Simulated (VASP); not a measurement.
Crystal: InRh.

```xyz
2
Lattice="3.2097 0.0000 0.0000 0.0000 3.2097 0.0000 0.0000 0.0000 3.2097" Properties=species:S:1:pos:R:3 pbc="T T T"
In    0.0000    0.0000    0.0000
Rh    1.6048    1.6048    1.6048
```

The cell comes from a database or a generator and needn't be the stable form of this composition.

```yaml
Program: VASP 6.6.1
Task: relaxation of cell and atoms
Functional: PBE
Potentials_or_basis: VASP PAW PBE potentials, release 64 (In_d, Rh_pv)
Cutoff: 600 eV
k_mesh: 6 × 6 × 6
Occupations: gaussian, width 0.1 eV
Spin: no spin polarisation
```

At the start: pressure 4.2 GPa; volume 16.53 Å³/atom.

**Question.** How do energy, volume and symmetry change on relaxing?

**Answer.** Over 3 steps the energy falls by 5.4 meV/atom and the volume is 16.97 Å³/atom (+2.6 %); space group Pm-3m (No. 221, to 0.05 Å).

The path:
```csv
step,energy change (eV),largest force (eV/Å),pressure (GPa),volume (Å³)
1,0.0000,0.0000,4.17,33.07
2,0.0090,0.0000,-4.90,35.17
3,-0.0109,0.0000,-0.04,33.93
```

Final structure:
```
CELL_PARAMETERS angstrom
3.23749 0.00000 0.00000
0.00000 3.23749 0.00000
0.00000 0.00000 3.23749
ATOMIC_POSITIONS crystal
In 0.00000 0.00000 0.00000
Rh 0.50000 0.50000 0.50000
```

The PBE cell relaxation behind this (2 atoms in its input) took 33 s of wall time on one MPI rank of Intel Xeon 6975P-C (Granite Rapids). The command was `mpirun -np 1 vasp_std > vasp.out`. The host was shared with other jobs, which can slow a run.
